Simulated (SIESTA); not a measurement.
## CuF2 under changes of volume

One of the cells (11.682 Å³/atom); the others are scaled copies at fixed shape and fractional positions:

```
Cu F
1.0
     3.34199    0.00000    0.00000
     0.00000    4.57007    0.00000
    -2.80532    0.00000    4.58913
Cu F
2 4
Direct
  0.00000 0.50000 0.50000
  0.00000 0.00000 0.00000
  0.25600 0.20000 0.80000
  0.74400 0.70000 0.70000
  0.74400 0.80000 0.20000
  0.25600 0.30000 0.30000
```

| Item | Value |
| --- | --- |
| Program | SIESTA 5.4.2 |
| Functional | PBEsol |
| Potentials or basis | PseudoDojo 0.4 standard (PBEsol files) |
| Basis | DZP (energy shift 0.003 Ry; two zetas on semicore shells) |
| Grid cutoff | 800 Ry |
| Energy shift | 0.003 Ry |
| k mesh | 9 × 6 × 6 |
| Occupations | fermi-dirac, width 0.05 eV |
| Spin | no spin polarisation |

```tsv
volume (Å³/atom)	energy over the lowest point (meV/atom)	pressure (GPa)	largest force (eV/Å)
10.765	18.77	9.1	0.454
10.995	8.15	6.0	0.376
11.224	1.76	3.2	0.306
11.682	0.00	-1.7	0.178
11.911	4.00	-3.6	0.132
12.140	?	?	?
```

Q: What does the run at 12.140 Å³/atom give?

A: Energy over the lowest point 10.56 meV/atom; pressure -5.4 GPa; largest force 0.126 eV/Å.

Worked out: A Birch-Murnaghan fit of order 3 (a polynomial in V^(-2/3)) to the other rows has its minimum at 11.51 Å³/atom with B0 = V·E''(V) = 119 GPa and B' = 3.7 at fixed shape and positions, which overstates the stiffness. It gives 10.87 meV/atom at 12.140 Å³/atom, against the run's 10.56, and -dE/dV = -5.7 GPa, against -5.4.

Energies are extrapolated to zero smearing.

Caveats: short orbitals over semicore shells can move pressures by several GPa; the basis of atomic orbitals isn't converged, which shifts pressures, moduli and gaps; the run has no spin polarisation.

Time and hardware: 6 timed runs behind this (PBEsol single point; inputs of 6 atoms) took 54 to 65 s of wall time each (median 60 s), on one thread of Arm Neoverse V1. Launch command of the longest: `siesta CuF2.fdf > CuF2.out 2>&1`. The hosts were shared with other jobs, which can slow a run.
